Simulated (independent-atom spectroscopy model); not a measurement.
k-ratios are calculated against notional pure-element standards by Monte Carlo with 8000 tracks; absorption is included, secondary fluorescence is not, and H to Be give no line.

Question: At 15 keV and take-off angle 40° a compound of density 8.028 g/cm³ gives the k-ratios Sr Lα 0.209, As Lα 0.174, Au Mα 0.420. It holds only these elements. What is its simplest formula?

Answer: The composition follows by iterating the matrix correction: SrAsAu, with mass fractions Sr 24.4 %, As 20.8 %, Au 54.8 %. The matrix corrections, mass fraction over k-ratio, are Sr 1.17, As 1.20, Au 1.31; the escaping fractions of the generated X-rays are Sr 0.64, As 0.56, Au 0.64.

Run: 0.69 s of CPU time on 1 thread of Intel(R) Xeon(R) Processor @ 2.60GHz (shared host), peak memory 0.87 GiB. The time includes the standards where they had not yet been cached.
